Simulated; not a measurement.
# CO on several surfaces: where does it stick?

Plane-wave DFT, PBE+D3(BJ), scalar-relativistic PAW potentials, cutoff 420 eV, no spin-orbit coupling; no spin polarisation. One CO on the relaxed slab of each surface, relaxed from 2 to 3 starts; the lowest end is kept. E_ads counts from the clean slab and the free molecule, negative is bound, no zero-point or thermal terms.

```csv
surface,area per molecule (Å²),slab thickness (Å)
"ZrN (Fm-3m)(111), top plane Zr",36,6.6
"ZnS (F-43m)(110), top plane ZnS",41,5.7
"WS₂ (R3m)(001), top plane S",35,3.1
```

Question: Order the surfaces by binding, and say what becomes of the molecule.

Answer:
| surface | E_ads (eV) | ends as | lowest atom over the slab (Å) |
| --- | --- | --- | --- |
| ZrN (Fm-3m)(111), top plane Zr | -3.41 | one piece | 1.23 |
| ZnS (F-43m)(110), top plane ZnS | -0.43 | one piece | 1.44 |
| WS₂ (R3m)(001), top plane S | -0.15 | one piece | 3.00 |

Question: What does that mean for selective growth or etching at 400 K?

Answer: Where it stays in one piece the residence time is τ = 10⁻¹³ s × exp(−E_ads/k_BT): ZrN (Fm-3m)(111), top plane Zr 10^30 s, ZnS (F-43m)(110), top plane ZnS 10^-8 s, WS₂ (R3m)(001), top plane S 10^-11 s. Times of over a second mean that it doesn't desorb within a process step: it stays, reacts or is displaced. The spread of 3.26 eV between the strongest and the weakest surface is 95 k_BT, which favours ZrN (Fm-3m)(111), top plane Zr. Selectivity in a process also hangs on barriers, coverage, defects and the groups that really cover the surface; few starts were tried, so lower ends can exist.

Spin-orbit coupling, left out, matters for the members with heavy elements. Slabs are thin, meshes coarse (errors of a tenth or two of an eV), and their faces ideal or simply closed, not reconstructed as in a reactor.

Cost: about 180 core-minutes for the runs cited, on Arm Neoverse V1, Arm Neoverse V2 (shared hosts).